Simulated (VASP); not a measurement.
## In3GaN4: single point with PBE

The system is In3GaN4.

```
In Ga N
1.0
     3.49288    0.00000    0.00000
    -1.74644    3.02492    0.00000
     0.00000    0.00000   11.35486
In Ga N
3 1 4
Direct
  0.31798 0.65425 0.48733
  0.33935 0.67133 0.00872
  0.00321 0.00306 0.74935
  0.99075 0.99444 0.24595
  0.33912 0.66361 0.81485
  0.33559 0.67293 0.29551
  0.99646 0.99886 0.56112
  0.00933 0.01215 0.07648
```

The cell comes from a database or a generator and needn't be the stable form of this composition.

The cell isn't the ideal one: atoms moved at random, drawn with an rms of 0.05 Å.

- Program: VASP 6.6.1
- Task: single point
- Functional: PBE
- Potentials or basis: VASP PAW PBE potentials, release 64 (In_d, Ga_d, N)
- Cutoff: 520 eV
- k mesh: 9 × 9 × 3
- Occupations: fermi-dirac, width 0.05 eV
- Spin: no spin polarisation

```yaml
Pressure: 0.3 GPa
Largest_force: 0.844 eV/Å
Band_gap_on_the_k_mesh: none (metal or under the smearing width)
```

Forces in eV/Å, atoms in the order of the input:
```
In   0.177  0.321  0.641
In  -0.021  0.197 -0.177
In   0.174 -0.189  0.105
Ga   0.153  0.223  0.147
N   -0.204  0.202  0.463
N   -0.119 -0.191 -0.048
N   -0.138 -0.276 -0.785
N   -0.021 -0.287 -0.346
```

Stress tensor (GPa, compression positive):
```
-1.21  0.09 -0.27
 0.09  0.55 -0.31
-0.27 -0.31  1.42
```

Levels at points of the mesh, in eV from the Fermi level:
```
           k point  band 33  band 34  band 35  band 36  band 37  band 38  band 39  band 40
(0.00, 0.00, 0.00)    -0.47    -0.36    -0.27    -0.10    -0.07     2.01     2.50     2.84
```

It took 12 min on 1 thread of Intel(R) Xeon(R) Platinum 8375C CPU @ 2.90GHz (Ice Lake), with other jobs on the host, peak memory 0.65 GiB.
